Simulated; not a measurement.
Theory: DFT PBE, scalar-relativistic, plane waves, PAW. Settings: cutoff 420 eV, Γ-centred meshes spaced at most about 0.3 Å⁻¹, and about 0.25 Å⁻¹ or finer for metals (2π included), Gaussian smearing. Spin is collinear.

All energies are static (0 K, no zero-point motion).

Question: Order these relaxed structures of AlFe by energy, lowest first, with the energy over the lowest of them.
A.
(parallel moments up to 2.1 μB)
```
CELL_PARAMETERS angstrom
0.00000 2.45625 2.45625
2.45625 0.00000 2.45625
2.45625 2.45625 0.00000
ATOMIC_POSITIONS crystal
Al 0.50000 0.50000 0.50000
Fe 0.00000 0.00000 0.00000
```

B.
(parallel moments up to 2.1 μB)
```
CELL_PARAMETERS angstrom
2.70538 0.00000 0.00000
-1.35269 2.34293 0.00000
0.00000 0.00000 4.06093
ATOMIC_POSITIONS crystal
Al 0.66667 0.33333 0.00000
Fe 0.00000 0.00000 0.50000
```

Answer: B (0 meV/atom), A (594 meV/atom). Forms: B P-6m2; A rock salt type, Fm-3m. Counting all near atoms (those within 1.25 times the shortest distance at each site): B has Al 12, Fe 12; A has Al 6, Fe 6. Both come from invented guesses. The lowest form computed isn't among them: it has the caesium chloride type, space group Pm-3m (No. 221), 11.9 Å³/atom, is reached from a cell as deposited in COD and lies 119 meV/atom below the best shown.

The magnetic state reached may not be the lowest. Cells relaxed within their symmetry can be saddle points. Some types were kept out of the candidates beforehand, so the set may lack a known form.
